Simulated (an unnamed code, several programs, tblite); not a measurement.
Energy against volume for LaAs (started from an entry of an open crystallographic database), at fixed shape and fractional coordinates, computed by several methods (PBE and r2SCAN, where shown, with plane waves in the unnamed code); the cell shown is that of r2SCAN. The symmetry is Fm-3m (No. 225, cubic); a = 6.204 Å in the conventional setting, 29.85 Å³ an atom. Around La lie 6 As at 3.10 Å; around As lie 6 La at 3.10 Å. (Simulation; spin polarisation is off.) Energies count from each curve's lowest point; fits are third-order Birch-Murnaghan.

Space group Fm-3m (No. 225). a = 6.204 Å, b = 6.204 Å, c = 6.204 Å, α = 90.00°, β = 90.00°, γ = 90.00°
```csv
atom,site,symmetry,x,y,z
La,4b,m-3m,0.5000,0.0000,0.0000
As,4a,m-3m,0.0000,0.0000,0.0000
```

GFN1-xTB (tblite), on the shape of the cell shown, as a cluster of 64 atoms at the zone centre:
```tsv
V (Å³/atom)	E (meV/atom)
26.268	0.00
28.059	59.35
29.850	110.00
31.640	152.62
33.431	199.71
```
The lowest point is an end point, so the minimum isn't bracketed.

Problem. PBE, on the shape of its own relaxed cell, gives
```tsv
V (Å³/atom)	E (meV/atom)
27.964	23.95
28.857	5.53
29.749	0.00
30.642	5.47
31.534	20.30
```
What equilibrium volume and bulk modulus follow?

Solution. V₀ = 29.73 Å³ an atom and B₀ = 66 GPa.

light PBE (260 eV, its own mesh), on the shape of the cell shown:
```tsv
V (Å³/atom)	E (meV/atom)
27.462	35.75
28.656	2.06
29.850	0.59
31.044	0.00
32.237	40.54
33.431	73.94
```
The points scatter about a smooth fit, as a low cutoff and a light mesh can make them, so no fit is quoted.

r2SCAN, on the shape of its own relaxed cell:

| V (Å³/atom) | E (meV/atom) |
| --- | --- |
| 28.059 | 25.36 |
| 28.954 | 6.04 |
| 29.850 | 0.00 |
| 30.745 | 5.52 |
| 31.640 | 21.09 |

V₀ = 29.85 Å³ an atom and B₀ = 69 GPa.

Wall time of the runs, where recorded: PBE single point in the unnamed code (11 runs, 2 atoms), 0.33 to 0.57 s each on 2 threads; r2SCAN single point in the unnamed code (5 runs, 2 atoms), 1.3 to 1.6 s each on 2 threads. They ran on Intel Xeon Platinum 8488C (Sapphire Rapids). The hosts were shared, so the times are rough. The unnamed code was a development build.
